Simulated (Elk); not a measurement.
# Where the states of HoBi lie

```cif
data_structure
_symmetry_space_group_name_H-M 'P 1'
_symmetry_Int_Tables_number 1
_cell_length_a 4.4447
_cell_length_b 4.4447
_cell_length_c 4.4447
_cell_angle_alpha 60.000
_cell_angle_beta 60.000
_cell_angle_gamma 60.000
_cell_volume 62.09
loop_
_atom_site_label
_atom_site_type_symbol
_atom_site_fract_x
_atom_site_fract_y
_atom_site_fract_z
_atom_site_occupancy
Ho1 Ho 0.00000 0.00000 0.00000 1
Bi1 Bi 0.50000 0.50000 0.50000 1
```

The runs use the primitive cell with vectors (0.000, 3.143, 3.143), (3.143, 0.000, 3.143), (3.143, 3.143, 0.000) Å, to which the k mesh refers.

Structure from Materials Project entry mp-22866 (possibly hypothetical), not relaxed further.

Where the f shell is localised, expect the real compound to differ from this run without U.

Runs of this kind can end on a higher state of the open shell or of the magnetic order, so this needn't be the ground state of the method.

Spin–orbit coupling is left out, though it moves levels of the heavy atoms by tenths of an eV or more.

Method: Elk 11.2.3 with local patches, DFT, PBE, all-electron APW+lo, Dirac cores, scalar-relativistic bands.

The runs use a Γ-centred 9×9×9 k mesh, Fermi–Dirac smearing of 0.0816 eV, R·Kmax = 8 on the mean sphere radius, lmax = 10, spin-polarised from start moments Ho1 up, ending with a cell moment of 3.69 μB; no run of a second program bears this one out, and levels, gaps and moments can depend on Elk's basis and start.

States per eV and cell, averaged over 0.4 eV, from -4.0 to 3.9 eV, with energies (bin centres) from the Fermi level; empty bins are left out. The partial columns, the largest 3 alone, are parts inside the muffin-tin spheres by angular momentum, or the part between the spheres (interstitial), summed over atoms of an element and both spins.

```json
{"E (eV)": "-3.9", "spin-up": "0.04", "spin-down": "0.01", "Ho f": "0.00", "interstitial": "0.03", "Ho d": "0.00"}
{"E (eV)": "-3.5", "spin-up": "0.33", "spin-down": "0.16", "Ho f": "0.04", "interstitial": "0.25", "Ho d": "0.02"}
{"E (eV)": "-3.1", "spin-up": "2.25", "spin-down": "0.49", "Ho f": "1.54", "interstitial": "0.67", "Ho d": "0.05"}
{"E (eV)": "-2.7", "spin-up": "12.44", "spin-down": "0.85", "Ho f": "11.59", "interstitial": "0.97", "Ho d": "0.07"}
{"E (eV)": "-2.3", "spin-up": "5.30", "spin-down": "0.71", "Ho f": "4.67", "interstitial": "0.75", "Ho d": "0.06"}
{"E (eV)": "-2.0", "spin-up": "0.41", "spin-down": "0.33", "Ho f": "0.06", "interstitial": "0.36", "Ho d": "0.04"}
{"E (eV)": "-1.6", "spin-up": "0.84", "spin-down": "0.76", "Ho f": "0.06", "interstitial": "0.80", "Ho d": "0.13"}
{"E (eV)": "-1.2", "spin-up": "1.47", "spin-down": "1.53", "Ho f": "0.15", "interstitial": "1.33", "Ho d": "0.38"}
{"E (eV)": "-0.8", "spin-up": "1.52", "spin-down": "2.08", "Ho f": "0.39", "interstitial": "1.42", "Ho d": "0.46"}
{"E (eV)": "-0.4", "spin-up": "0.80", "spin-down": "2.11", "Ho f": "1.62", "interstitial": "0.58", "Ho d": "0.16"}
{"E (eV)": "0.0", "spin-up": "0.36", "spin-down": "11.34", "Ho f": "10.90", "interstitial": "0.42", "Ho d": "0.11"}
{"E (eV)": "0.4", "spin-up": "0.14", "spin-down": "5.20", "Ho f": "4.73", "interstitial": "0.29", "Ho d": "0.09"}
{"E (eV)": "0.7", "spin-up": "0.10", "spin-down": "0.30", "Ho f": "0.14", "interstitial": "0.12", "Ho d": "0.05"}
{"E (eV)": "1.1", "spin-up": "0.15", "spin-down": "0.13", "Ho f": "0.02", "interstitial": "0.13", "Ho d": "0.07"}
{"E (eV)": "1.5", "spin-up": "0.27", "spin-down": "0.18", "Ho f": "0.01", "interstitial": "0.23", "Ho d": "0.14"}
{"E (eV)": "1.9", "spin-up": "0.47", "spin-down": "0.30", "Ho f": "0.02", "interstitial": "0.39", "Ho d": "0.27"}
{"E (eV)": "2.3", "spin-up": "0.69", "spin-down": "0.50", "Ho f": "0.02", "interstitial": "0.58", "Ho d": "0.44"}
{"E (eV)": "2.7", "spin-up": "0.90", "spin-down": "0.71", "Ho f": "0.02", "interstitial": "0.76", "Ho d": "0.62"}
{"E (eV)": "3.1", "spin-up": "0.94", "spin-down": "0.88", "Ho f": "0.02", "interstitial": "0.80", "Ho d": "0.74"}
{"E (eV)": "3.4", "spin-up": "1.85", "spin-down": "0.88", "Ho f": "0.02", "interstitial": "1.09", "Ho d": "1.22"}
{"E (eV)": "3.8", "spin-up": "2.05", "spin-down": "1.76", "Ho f": "0.02", "interstitial": "1.41", "Ho d": "1.86"}
```

Problem. Which of the resolved shells contributes most within 0.3 eV of the Fermi level?

Solution. Ho f, with 93 % of all states there; Bi p follows with 2 %.

Problem. Where is the centre of the filled Ho f states between -15 eV and the top of the filled states?

Solution. -1.95 eV from the Fermi level.

Time and hardware: the Elk run behind this (2 atoms in its input) took 8.8 min of wall time on one thread of Arm Neoverse N1. Launch command: `OMP_NUM_THREADS=1 elk`. The host was shared with other jobs.
